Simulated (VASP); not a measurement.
Crystal: LaTe.

```
CELL_PARAMETERS angstrom
0.00000 3.21800 3.21800
3.21800 0.00000 3.21800
3.21800 3.21800 0.00000
ATOMIC_POSITIONS crystal
La 0.00000 0.00000 0.00000
Te 0.50000 0.50000 0.50000
```

```yaml
Program: VASP 6.6.1
Task: relaxation of cell and atoms
Functional: BEEF-vdW
Potentials_or_basis: VASP PAW PBE potentials, release 64 (La, Te)
Cutoff: 600 eV
k_mesh: 7 × 7 × 7
Occupations: fermi-dirac, width 0.05 eV
Spin: no spin polarisation
```

At the start: pressure 2.3 GPa; volume 33.32 Å³/atom.

**Question.** How do energy, volume and symmetry change on relaxing?

**Answer.** Over 3 steps the energy falls by 9.5 meV/atom and the volume is 34.71 Å³/atom (+4.2 %); space group Fm-3m (No. 225, to 0.05 Å).

Step by step:
```tsv
step	energy change (eV)	largest force (eV/Å)	pressure (GPa)	volume (Å³)
1	0.0000	0.0000	2.27	66.65
2	-0.0110	0.0000	-1.29	71.32
3	-0.0190	0.0000	-0.01	69.41
```

Final structure:
```xyz
2
Lattice="0.0000 3.2619 3.2619 3.2619 0.0000 3.2619 3.2619 3.2619 0.0000" Properties=species:S:1:pos:R:3 pbc="T T T"
La    0.0000    0.0000    0.0000
Te    3.2619    3.2619    3.2619
```

Caveat: the PAW data sets were made with another functional, which shifts forces and pressure a little.

Run time: the BEEF-vdW cell relaxation behind this (2 atoms in its input) took 4.5 min of wall time on one MPI rank of Intel Xeon Platinum 8259CL (Skylake/Cascade Lake). Command: `mpirun -np 1 vasp_std > vasp.out`. The host was shared with other jobs.
